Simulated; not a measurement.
ZrS2:

```xyz
3
Lattice="3.6914 0.0000 0.0000 -1.8457 3.1968 0.0000 0.0000 0.0000 6.0411" Properties=species:S:1:pos:R:3 pbc="T T T"
Zr    0.0000    0.0000    0.0000
S     0.0000    2.1312    1.4372
S     1.8457    1.0656    4.6038
```

The cell is a database's computed one.

Program: an electronic-structure code. Alike in all runs: task band structure; potentials or basis all-electron LAPW, scalar-relativistic; no spin polarisation; cell as given; k mesh 8 × 8 × 5; smearing fermi-dirac 0.05 eV; basis error allowed 0.002 eV/atom.

Question: Order these runs on this cell by their pressure, lowest first.
A. level LDA; cutoff (eV) 200
B. level PBEsol; cutoff (eV) 201
C. level r2SCAN; cutoff (eV) 201

Answer: A (-4.5 GPa), B (-2.5 GPa), C (0.0 GPa).

Caveats: this functional lacks dispersion, which binds the layers, so the pressure and a relaxed spacing across them are unreliable (some runs).

Wall times with 3 atoms in the input: LDA band structure, 13 s; PBEsol band structure, 13 s; r2SCAN band structure, 14 s. They ran on 2 threads of Arm Neoverse V2. Each time covers all that its run computed. The hosts were shared with other jobs. The program was a development build.
